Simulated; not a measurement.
**LaGaO3**

**The experiment.** The Crystallography Open Database holds a cell as deposited of trigonal LaGaO3 (space group R-3c), temperature not stated (1999): a, c = 5.543, 13.433 Å, 11.91 Å³/atom.

Method: PBE, scalar-relativistic; no spin polarisation; PAW, 420 eV, Γ-centred 6×6×6 mesh, 0.05 eV Gaussian smearing; PAW files: the program's generated set soft_2.

```
La Ga O
1.0
     2.79746    1.61511    4.48702
    -2.79746    1.61511    4.48702
     0.00000   -3.23023    4.48702
La Ga O
2 2 6
Direct
  0.25000 0.25000 0.25000
  0.75000 0.75000 0.75000
  0.00000 0.00000 0.00000
  0.50000 0.50000 0.50000
  0.81884 0.68116 0.25000
  0.25000 0.81884 0.68116
  0.68116 0.25000 0.81884
  0.18116 0.31884 0.75000
  0.75000 0.18116 0.31884
  0.31884 0.75000 0.18116
```

The chain of runs began from a cell as deposited in COD, expanded in volume.

The geometry was relaxed with PBE and stays fixed; the gap of the first row includes a band path, the others are on their meshes. A negative pressure means that the level wants a smaller cell.

```csv
level,k-mesh,gap (eV),P (GPa),f electrons (Löwdin),rough cost (core-min)
PBE,6×6×6,3.36,0.0,0.28,–
r²SCAN,"6×6×6, 500 eV",4.06,-5.0,0.25,0.7
PBE with spin–orbit coupling,6×6×6,3.36,0.0,0.28,4
LDA,6×6×6,3.24,-11.7,0.28,0.3
```

Q: And under PBEsol (6×6×6): gap, pressure?

A: Gap 3.29 eV, pressure -6.6 GPa; cost roughly 19 core-seconds.

**Reading the ladder.**

To first order a pressure P at this geometry moves the equilibrium volume by ΔV/V ≈ P/B0, with B0 = 161 GPa from PBE's equation of state: r²SCAN −4.95/161.4 = −3.1 %, about 11.8 Å³/atom; PBEsol −6.60/161.4 = −4.1 %, about 11.7 Å³/atom; LDA −11.68/161.4 = −7.2 %, about 11.3 Å³/atom (from 12.16). These are estimates, not relaxations, and those over 6 % overshoot where the cell shrinks, since it stiffens.

The database's cell has 11.91 Å³/atom; among these estimates r²SCAN comes closest.

The pressures rise from LDA over PBEsol to PBE. The gradient terms favour an uneven density and so weaken the binding; PBEsol's are smaller than PBE's, and LDA has none.

Spin–orbit coupling leaves the gap on the mesh nearly as it is, so the states at the edges carry little orbital momentum on heavy atoms, or both edges shift alike.

**Comparison.** The computed cell (5.595, 13.461 Å, 12.16 Å³/atom) differs from the database's by +2.1 % in volume, about +0.7 % in length. PBE usually overestimates volumes by a few per cent.

Semilocal functionals underestimate band gaps, commonly by a third or more.

Pressures are a third of the stress tensor's trace; costs are rough, on shared cores (Arm Neoverse V1).
